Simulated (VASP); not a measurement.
# RPA pressure from two volumes: bands spread over cores in a many-body step

The many-body routines change the set of k points, which VASP can't do with NCORE above 1.

Each of these inputs has this fault, where another one for the same material works.

| Material | What happens |
|---|---|
| SiC, F-43m (no. 216) | stops |
| PbSe, Fm-3m (no. 225) | stops |
| CaS, Fm-3m (no. 225) | stops |
| BeS, F-43m (no. 216) | stops |
| GaN, F-43m (no. 216) | stops |
| LiF, Pm-3m (no. 221) | stops |

VASP's message: «VASP internal routines have requested a change of the k-point set. Unfortunately, this is only possible if NPAR=number of nodes. Please remove the tag NPAR from the INCAR file and restart the calculation».

The input for SiC that works:

INCAR.step1:
```
  ALGO = Normal
  EDIFF = 1E-8
  ENCUT = 500
  GGA = PE
  ISMEAR = 0
  KPAR = 8
  LASPH = True
  LCHARG = False
  LREAL = False
  LWAVE = True
  PREC = Accurate
  SIGMA = 0.05
```

INCAR.step2, as INCAR.step1 but for:
```
- ALGO = Normal
- LWAVE = True
+ AEXX = 1.0
+ AGGAC = 0.0
+ ALDAC = 0.0
+ ALGO = Eigenval
+ HFRCUT = -1
+ LHFCALC = True
+ LWAVE = False
+ NELM = 1
+ PRECFOCK = Normal
```

INCAR.step3:
```
  ALGO = ACFDT
  EDIFF = 1E-8
  ENCUT = 500
  ESF_SPLINES = True
  GGA = PE
  ISMEAR = 0
  LASPH = True
  LCHARG = False
  LREAL = False
  LWAVE = False
  NOMEGA = 12
  PREC = Accurate
  PRECFOCK = Normal
  SIGMA = 0.05
```

KPOINTS.step1:
```
Automatic mesh
0
Gamma
  6 6 6
  0 0 0
```

KPOINTS.step3:
```
Automatic mesh
0
Gamma
  3 3 3
  0 0 0
```

POSCAR.step1:
```
SiC
1.0
    0.0000000000      2.1569883941      2.1569883941
    2.1569883941      0.0000000000      2.1569883941
    2.1569883941      2.1569883941      0.0000000000
Si C
1 1
Direct
    0.0000000000      0.0000000000      0.0000000000
    0.7500000000      0.7500000000      0.7500000000
```

POSCAR.step4:
```
SiC
1.0
    0.0000000000      2.2005756606      2.2005756606
    2.2005756606      0.0000000000      2.2005756606
    2.2005756606      2.2005756606      0.0000000000
Si C
1 1
Direct
    0.0000000000      0.0000000000      0.0000000000
    0.7500000000      0.7500000000      0.7500000000
```

Commands (each step's output is kept before the next begins):
```
cat potpaw_PBE.64/Si_GW/POTCAR potpaw_PBE.64/C_GW/POTCAR > POTCAR
cp INCAR.step1 INCAR
cp KPOINTS.step1 KPOINTS
cp POSCAR.step1 POSCAR
mpirun -np 8 vasp_std > vasp.out
cp INCAR.step2 INCAR
mpirun -np 8 vasp_std > vasp.out
rm WAVECAR CHG
cp INCAR.step3 INCAR
cp KPOINTS.step3 KPOINTS
mpirun -np 8 vasp_std > vasp.out
rm WAVECAR CHG
cp INCAR.step1 INCAR
cp KPOINTS.step1 KPOINTS
cp POSCAR.step4 POSCAR
mpirun -np 8 vasp_std > vasp.out
cp INCAR.step2 INCAR
mpirun -np 8 vasp_std > vasp.out
rm WAVECAR CHG
cp INCAR.step3 INCAR
cp KPOINTS.step3 KPOINTS
mpirun -np 8 vasp_std > vasp.out
```

Changes against the working input:
```
(step 3)
+ NCORE = 4
```

Cost: 18 timed runs behind this (inputs of 2 atoms; 6 unconverged or failed) lasted 14 s to 4.5 h of wall time each (median 1.8 min), on 4 to 8 MPI ranks of various AMD EPYC and Intel Xeon processors. The hosts were shared, so the times are rough.
